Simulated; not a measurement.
Wanted: the native input for a run.

* Task: single point
* Functional: PBE
* Potentials or basis: all-electron LAPW, scalar-relativistic
* Cutoff: 285 eV (chosen from the basis error)
* Basis error allowed: 0.001 eV/atom
* k mesh: 3 × 7 × 6
* Occupations: fermi-dirac, width 0.05 eV
* Spin: no spin polarisation

GeSe:

```xyz
8
Lattice="10.7900 0.0000 0.0000 0.0000 3.8200 0.0000 0.0000 0.0000 4.3800" Properties=species:S:1:pos:R:3 pbc="T T T"
Se    1.5569    0.9832    2.2314
Se    6.9531    0.9536    4.3723
Se    3.7733    2.8297    0.0083
Se    9.1400    2.8505    2.1362
Ge    9.4737    0.9552    0.4960
Ge    4.0780    0.9587    1.7106
Ge    6.6724    2.9050    2.6820
Ge    1.2974    2.8699    3.9022
```

The cell isn't the ideal one: atoms moved at random, drawn with an rms of 0.05 Å.

These files were run (other wordings do the same):

input.yaml

```yaml
crystal:
  lattice:
    - [10.79, 0.0, 0.0]
    - [0.0, 3.82, 0.0]
    - [0.0, 0.0, 4.38]
  atoms:
    - { symbol: Se, position: [0.144287, 0.257378, 0.509446] }
    - { symbol: Se, position: [0.6444, 0.249646, 0.998246] }
    - { symbol: Se, position: [0.349701, 0.740767, 0.001894] }
    - { symbol: Se, position: [0.847084, 0.746192, 0.487711] }
    - { symbol: Ge, position: [0.878005, 0.250061, 0.113248] }
    - { symbol: Ge, position: [0.377938, 0.250974, 0.390547] }
    - { symbol: Ge, position: [0.618389, 0.760461, 0.612337] }
    - { symbol: Ge, position: [0.120245, 0.75127, 0.890919] }
kpoints:
  mp_grid: { grid: [3, 7, 6] }
scf:
  occupations: { method: fermi_dirac, width: 0.05 }
hamiltonian:
  xc: pbe
  pseudopotentials: { kind: all_electron, lapw: { basis_error: 0.001 } }
output:
  forces: true
  stress: true
  eigenvalues: true
  populations: true
```

Potentials or basis: all-electron LAPW, scalar-relativistic.

Launch:

```bash
$ dft run input.yaml --threads 4 --pin off --max-ram 12288MiB --backend cpu --events-out ev --progress --plain --runs-dir out
```

It gave:

- Pressure: 3.7 GPa
- Largest force: 0.554 eV/Å
- Band gap on the k mesh: 0.68 eV, indirect (least direct gap 0.76 eV)

Caveat: an odd mesh through Γ misses points on the zone boundary, where band edges often lie.

Wall time 3.5 min on 4 threads of Intel(R) Xeon(R) Processor @ 2.70GHz, with other jobs on the host, peak memory 2.1 GiB.
